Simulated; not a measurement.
**Sn: a sweep of LAPW's basis error target**

Aim: hold Sn and all else fixed and vary LAPW's basis error target, to see how far energy and properties move.

Program: an electronic-structure code. Level of theory: DFT, PBE, all-electron LAPW, scalar-relativistic. These are calculated values, not measurements.

## (1) Starting point

It takes space group I4_1/amd (No. 141, tetragonal). The conventional cell has a = 5.832 Å, b = 5.832 Å, c = 3.181 Å, α = 90.00°, β = 90.00°, γ = 90.00°. Sn (site symmetry -4m2) has 6 Sn at 3.02 to 3.18 Å as nearest neighbours.

Coordinates:

```
CELL_PARAMETERS angstrom
-2.91585 2.91585 1.59065
2.91585 -2.91585 1.59065
2.91585 2.91585 -1.59065
ATOMIC_POSITIONS crystal
Sn 0.00000 0.00000 0.00000
Sn 0.75000 0.25000 0.50000
```

The cell comes from a crystallographic database entry that wasn't checked; take it as a given geometry, which may be far from equilibrium.

Atoms are numbered in the order of the input: Sn1, Sn2.

## (2) With basis error target 0.03 eV/atom

Contents of input.yaml:

```yaml
crystal:
  lattice:
    - [-2.91585, 2.91585, 1.59065]
    - [2.91585, -2.91585, 1.59065]
    - [2.91585, 2.91585, -1.59065]
  atoms:
    - { symbol: Sn, position: [0.0, 0.0, 0.0] }
    - { symbol: Sn, position: [0.75, 0.25, 0.5] }
kpoints:
  mp_grid: { grid: [15, 15, 15] }
scf:
  occupations: { method: fermi_dirac, width: 0.05 }
hamiltonian:
  xc: pbe
  pseudopotentials: { kind: all_electron, lapw: { basis_error: 0.03 } }
output:
  forces: true
  stress: true
  eigenvalues: true
```

## (3) With basis error target 0.01 eV/atom

input.yaml: that of step 2 with these lines changed.

```diff
@@ -14,3 +14,3 @@
   xc: pbe
-  pseudopotentials: { kind: all_electron, lapw: { basis_error: 0.03 } }
+  pseudopotentials: { kind: all_electron, lapw: { basis_error: 0.01 } }
 output:
```

## (4) With basis error target 0.003 eV/atom

input.yaml: that of step 3 with these lines changed.

```diff
@@ -14,3 +14,3 @@
   xc: pbe
-  pseudopotentials: { kind: all_electron, lapw: { basis_error: 0.01 } }
+  pseudopotentials: { kind: all_electron, lapw: { basis_error: 0.003 } }
 output:
```

## (5) With basis error target 0.0001 eV/atom

input.yaml: that of step 4 with these lines changed.

```diff
@@ -14,3 +14,3 @@
   xc: pbe
-  pseudopotentials: { kind: all_electron, lapw: { basis_error: 0.003 } }
+  pseudopotentials: { kind: all_electron, lapw: { basis_error: 0.0001 } }
 output:
```

(Steps that only read results are left out.)

Q: Predict the outcome of this session. Wanted: energy error of the loosest run; pressure, lowest to highest.

The runs gave:

```
                              quantity                     value
energy error of the loosest run (LAPW)              7.8 meV/atom
                within 1 meV/atom from  basis error target 0.003
    pressure, lowest to highest (LAPW)          2.65 to 2.73 GPa
```

In words: The loosest usable run is off by 7.8 meV/atom from the tightest; from basis error target 0.003 on, all lie within 1 meV/atom of it. The energy falls at every step, as a growing basis should make it. The pressure spans 0.08 GPa (LAPW). The tightest run took 2 min against 34 s for the loosest.

**Sources of the measured values.**

White tin ($\beta$-Sn): measured values

Q: Which phase is meant, and what are its cell and bond lengths?
A: The phase is metallic white tin, tetragonal $I4_1/amd$, which survives metastably at low temperature, where grey tin is stable. Rietveld refinement of the tin in a ball-milled Si-Ni-Sn-Al composite gives $a = 5.8303 \pm 0.0002$ Å and $c = 3.1822 \pm 0.0001$ Å [7, 8]. Scanning 3DXRD on a whisker from a tin coating on copper gives smaller averages, 5.812 and 3.170 Å, which the source warns may not be stress-free [9]; the composite agrees better with the usual 5.83 and 3.18 Å. EXAFS on bulk tin at room temperature finds four neighbours at 3.02 Å and two at 3.18 Å [10]. Thermal expansion up to room temperature lengthens the cell by some tenths of a per cent over a static one, more along $c$ than along $a$.

Q: At what temperature does it become superconducting?
A: Resistance falls sharply to zero at 3.8 K in a film grown by molecular beam epitaxy on an InAlSb buffer [1]. Magnetometry on a $^{119}$Sn foil gives $3.85 \pm 0.05$ K [2]. Both lie slightly above the usual bulk value of 3.7 K.

Q: What is the $^{119}$Sn isomer shift?
A: At room temperature, relative to BaSnO$_3$, it is $2.56 \pm 0.01$ mm/s for $\beta$-Sn in a decomposed Sr-Sn-O sample [3] and $2.56 \pm 0.02$ mm/s for bulk metal [5]. A 30 nm polycrystalline film on SiO$_2$/Si gives $2.64 \pm 0.01$ mm/s relative to SnO$_2$ [4]. The two oxides have nearly the same zero, so the choice of reference does not explain the difference. A value quoted from earlier work is 2.60 mm/s at 4.2 K [3].

Q: How does the Knight shift respond to pressure?
A: NMR on high-purity powder gives the perpendicular component for $^{119}$Sn minus the $^{63}$Cu shift of copper metal. At 4.2 K this difference falls from 0.439% at ambient pressure to 0.342% at 9.33 GPa; at room temperature it falls from 0.463% to 0.363% at 8.89 GPa [11]. The copper shift must be added to obtain that of tin itself.

Q: What is known of its vibrations and its reaction with lithium?
A: The film on InAlSb shows a Raman peak at 125 cm$^{-1}$, assigned to the optical phonon of $\beta$-Sn [1]. In lithium cells at room temperature, the plateau assigned to Li$_2$Sn$_5$ formation lies at 0.64 V against Li/Li$^+$ [6]. Being measured under current during lithiation, it lies below the equilibrium voltage.

Sources

[1] "Controlling structural phases of Sn through lattice engineering" (2024, arXiv:2407.17609)
[2] "The influence of phonon softening on the superconducting critical temperature of Sn nanostructures" (2020, doi:10.1038/s41598-020-62617-4)
[3] "Negative ionic states of tin in the oxide superconductor Sr$_{3-x}$SnO revealed by M\"{o}ssbauer spectroscopy" (2019, arXiv:1911.12934)
[4] "Structural and electronic properties of the pure and stable elemental 3D topological Dirac semimetal $\alpha$-Sn" (2019, arXiv:1912.01470)
[5] "Role of Structure and Composition on the Performances of P-Type Tin Oxide Thin-Film Transistors Processed at Low-Temperatures" (2019, doi:10.3390/nano9030320)
[6] "Structural and Electrochemical Properties of Type VIII Ba8Ga16−δSn30+δ Clathrate (δ ≈ 1) during Lithiation" (2021, doi:10.1021/acsami.1c07240)
[7] "Role of silicon and carbon on the structural and electrochemical properties of Si-Ni$_{3.4}$Sn$_4$-Al-C anodes for Li-ion batteries" (2020, arXiv:2006.12552)
[8] "Impact of Surface Chemistry of Silicon Nanoparticles on the Structural and Electrochemical Properties of Si/Ni3.4Sn4 Com-posite Anode for Li-Ion Batteries" (2021, arXiv:2101.01560)
[9] "Scanning 3DXRD Measurement of Grain Growth, Stress, and Formation of Cu6Sn5 around a Tin Whisker during Heat Treatment" (2019, doi:10.3390/ma12030446)
[10] "Metallic tin quantum sheets confined in graphene toward high-efficiency carbon dioxide electroreduction" (2016, doi:10.1038/ncomms12697)
[11] "Space efficient opposed-anvil high-pressure cell and its application to optical and NMR measurements up to 9 GPa" (2009, arXiv:0910.1767)
